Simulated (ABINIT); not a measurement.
The system is ScAs.

```
As Sc
1.0
     0.00000    2.73200    2.73200
     2.73200    0.00000    2.73200
     2.73200    2.73200    0.00000
As Sc
1 1
Direct
  0.50000 0.50000 0.50000
  0.00000 0.00000 0.00000
```

Base run:

```yaml
Program: ABINIT 10.8.3 (patched build)
Functional: PW91
Potentials_or_basis: JTH PAW PBE v2.0
Cutoff: 408 eV
k_mesh: 8 × 8 × 8
Occupations: fermi-dirac, width 0.05 eV
Spin: no spin polarisation
```

Its results: band gap on the k mesh none (metal or under the smearing width); pressure 0.7 GPa.

After a change of settings the same cell gave: band gap on the k mesh none (metal or under the smearing width); pressure 2.7 GPa. Which change was it?
A. functional from PW91 to SOGGA; spin from no spin polarisation to spin-orbit coupling, no magnetisation
B. functional from PW91 to revPBE
C. functional from PW91 to LDA; potentials or basis from JTH PAW PBE v2.0 to JTH PAW LDA v2.0 sp; valence electrons from 26 to 16
D. functional from PW91 to LDA; potentials or basis from JTH PAW PBE v2.0 to JTH PAW LDA v2.0

B.

revPBE binds less tightly than PW91, so the same cell stands under more pressure.

Caveats: the PAW data sets were made with another functional, which shifts forces and pressure a little.

Runs at the PBE level aren't shown here.

Cost: 9 timed runs behind this (inputs of 2 atoms) took 46 s to 7 min of wall time each (median 85 s), on one thread of Arm Neoverse V1. Among them: PW91 band structure, 72 s; LDA band structure (3 runs), 46 s to 4 min each; revPBE band structure, 85 s; SOGGA band structure with spin-orbit coupling, 6.9 min. This isn't a like-for-like benchmark. The hosts were shared, so the times are rough.
